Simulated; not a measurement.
**Trial inputs on BeB₂**

The reference input for the program (plane-wave DFT with PAW):

```yaml
crystal:
  lattice:
    - [2.9296904481, 0.0, 0.0]
    - [-1.464845224, 2.5371863533, 0.0]
    - [0.0, 0.0, 2.877335]
  atoms:
    - { symbol: Be, position: [0.0, 0.0, 0.0] }
    - { symbol: B, position: [0.33333333, 0.66666667, 0.5] }
    - { symbol: B, position: [0.66666667, 0.33333333, 0.5] }
basis:
  ecutwfc: 420
kpoints:
  mp_grid: { grid: [6, 6, 6] }
hamiltonian:
  xc: pbe
scf:
  occupations: { method: gaussian, width: 0.1 }
output:
  forces: true
  stress: true
  eigenvalues: true
```

Command:

```bash
dft run input.yaml --threads 1 --pin off --max-ram 1331MiB --backend cpu --events-out ev --progress --plain --runs-dir out
```

The run converges in 6 SCF iterations on 28 irreducible k-points: pressure -0.09 GPa, no gap.

These settings were drawn at random to show what each does; none of the numbers is a converged property of the crystal. Each trial's input is given as a difference from the reference's; energies are extrapolated to zero smearing where there is one, and pressure is positive in compression. Charged cells sit in a uniform background, and their pressures hang on that convention.

Trial 1:

```diff
 hamiltonian:
+  dispersion: d3bjatm
 output:
+  populations: true
```

What happens?

The run converges in 6 SCF iterations on 28 irreducible k-points: pressure -5.12 GPa, no gap.

Trial 2:

```diff
+total_charge: 0.1
 kpoints:
-  mp_grid: { grid: [6, 6, 6] }
+  mp_grid: { kspacing: 0.86 }
 hamiltonian:
-  xc: pbe
+  xc: lda
 scf:
-  occupations: { method: gaussian, width: 0.1 }
+  occupations: { method: tetrahedron }
+magnetization:
+  spin_polarized: true
```

What does the program give?

The run converges in 10 SCF iterations on 6 irreducible k-points: pressure -1.26 GPa (with the neutralising background of the charged cell), no gap, cell moment 0.00 μB. It warns that the printed bands weren't solved further after the SCF; that no starting moments were given; that the state wasn't tested for a lower one; that forces and stress under tetrahedra may miss the energy's slope.

Trial 3:

```diff
 kpoints:
-  mp_grid: { grid: [6, 6, 6] }
+  mp_grid: { grid: [5, 4, 4] }
```

How does this run end?

The run converges in 6 SCF iterations on 33 irreducible k-points: energy 20.7 meV per atom below the reference, pressure -0.94 GPa, largest force 0.216 eV/Å, no gap. It warns that the mesh lowers the symmetry.

Trial 4:

```diff
 basis:
+  xc_grid: 3
 hamiltonian:
-  xc: pbe
+  xc: lda
 scf:
+  n_extra_bands: 2
```

How does this run end?

The run converges in 6 SCF iterations on 28 irreducible k-points: pressure -7.23 GPa, no gap.

Wall times with 3 atoms in the input: LDA single point (2 runs), 2.5 to 3 s each; PBE single point (2 runs), 3.1 to 3.6 s each; PBE+D3(BJ)+ATM single point, 5.6 s. They ran on one thread (processor not recorded). This isn't a like-for-like benchmark. The program was a development build.
